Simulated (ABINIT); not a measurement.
A run of ABINIT 10.8.3 (patched build) is set up as follows.

run.abi

```
pp_dirpath "./"
pseudos "Pt_ONCV_PBE-1.2.upf, Mn_ONCV_PBE-1.2.upf"

acell 5.3479249327 5.3479249327 6.9163976161
rprim
     1.0000000000     0.0000000000     0.0000000000
     0.0000000000     1.0000000000     0.0000000000
     0.0000000000     0.0000000000     1.0000000000
ntypat 2
znucl 78 25
natom 2
typat 1 2
xcart
     1.4150000000     1.4150000000     1.8300000000
     0.0000000000     0.0000000000     0.0000000000 Angstrom

ecut 35.0

kptopt 1
ngkpt 7 7 6
nshiftk 1
shiftk 0.0 0.0 0.0

ixc 11

nband 22
occopt 3
tsmear 0.00183747

nsppol 2
spinat
     0.0000000000     0.0000000000     0.0000000000
     0.0000000000     0.0000000000     4.0000000000

nstep 100
tolvrs 1.0e-10

iomode 3
prtwf 0
prteig 0
prtebands 0
enunit 1
prtden 1
prtvha 1
prtvclmb 1
prtpot 1
```

Potentials or basis: SG15 NC PBE v1.2.

The run is started by

```console
$ abinit run.abi > log 2>&1
```

Question: Estimate the site moments.

Answer: Pt +0.40; Mn +3.70 μB.

Question: Predict the band gap on the k mesh.

Answer: None (metal or under the smearing width).

Stress tensor (GPa, compression positive):
```
10.48  0.00  0.00
 0.00 10.48  0.00
 0.00  0.00  1.21
```

Spin-orbit coupling is left out, which matters for the levels of Pt.

The PBE single point behind this (2 atoms in its input) took 2.6 min (wall time) on one thread of Arm Neoverse V2. The host was shared, so the time is rough.
